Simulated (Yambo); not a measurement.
A run of Yambo 5.3.0:

g0w00.in

```
gw0
dyson
el_el_corr
rim_cut
HF_and_locXC
ppa
em1d
RandQpts= 1000000
RandGvec= 50 RL
EXXRLvcs= 84 Ry
VXCRLvcs= 84 Ry
Chimod= "HARTREE"
% BndsRnXp
 1 | 321 |
%
NGsBlkXp= 12 Ry
% LongDrXp
 1 | 1 | 1 |
%
PPAPntXp= 27.21138 eV
% GbndRnge
 1 | 321 |
%
GTermKind= "BG"
DysSolver= "n"
ExtendOut
% QPkrange
 1 | 1 | 17 | 26 |
 8 | 8 | 17 | 26 |
%
```

File scf.in:

```
&CONTROL
  calculation = 'scf'
  prefix = 'pwscf'
  outdir = './tmp'
  pseudo_dir = './pseudo'
/
&SYSTEM
  ibrav = 0
  nat = 2
  ntyp = 2
  ecutwfc = 84
  nbnd = 34
  occupations = 'smearing'
  smearing = 'fd'
  degauss = 0.00367493
  noncolin = .true.
  lspinorb = .true.
  force_symmorphic = .true.
/
&ELECTRONS
  conv_thr = 4d-10
  electron_maxstep = 120
  mixing_beta = 0.5
/
ATOMIC_SPECIES
Ru   101.0700 Ru.upf
N     14.0070 N.upf
CELL_PARAMETERS angstrom
   0.0000000000    2.2821370000    2.2821370000
   2.2821370000    0.0000000000    2.2821370000
   2.2821370000    2.2821370000    0.0000000000
ATOMIC_POSITIONS crystal
Ru     0.0000000000    0.0000000000    0.0000000000
N      0.2500000000    0.2500000000    0.2500000000
K_POINTS automatic
10 10 10 0 0 0
```

The input nscf.in:

```
&CONTROL
  calculation = 'nscf'
  prefix = 'pwscf'
  outdir = './tmp'
  pseudo_dir = './pseudo'
/
&SYSTEM
  ibrav = 0
  nat = 2
  ntyp = 2
  ecutwfc = 84
  nbnd = 321
  occupations = 'smearing'
  smearing = 'fd'
  degauss = 0.00367493
  noncolin = .true.
  lspinorb = .true.
  force_symmorphic = .true.
/
&ELECTRONS
  conv_thr = 1d-08
  diago_full_acc = .true.
  diago_thr_init = 1d-06
/
ATOMIC_SPECIES
Ru   101.0700 Ru.upf
N     14.0070 N.upf
CELL_PARAMETERS angstrom
   0.0000000000    2.2821370000    2.2821370000
   2.2821370000    0.0000000000    2.2821370000
   2.2821370000    2.2821370000    0.0000000000
ATOMIC_POSITIONS crystal
Ru     0.0000000000    0.0000000000    0.0000000000
N      0.2500000000    0.2500000000    0.2500000000
K_POINTS automatic
4 4 4 0 0 0
```

Potentials or basis: PseudoDojo 0.4 FR PBEsol standard.

Launch:

```console
$ OMP_NUM_THREADS=1 pw.x -in scf.in > scf.out
$ OMP_NUM_THREADS=1 pw.x -in nscf.in > nscf.out
$ cd tmp/pwscf.save; p2y; mv SAVE ../..; cd ../..
$ OMP_NUM_THREADS=1 yambo
$ OMP_NUM_THREADS=1 yambo -F g0w00.in -J g0w00 -C g0w00_out
```

Hardware: 1 thread of Arm Neoverse V2 (shared host).

How long does it take, and how much memory?

It took 19 min on 1 thread of Arm Neoverse V2 (shared host).
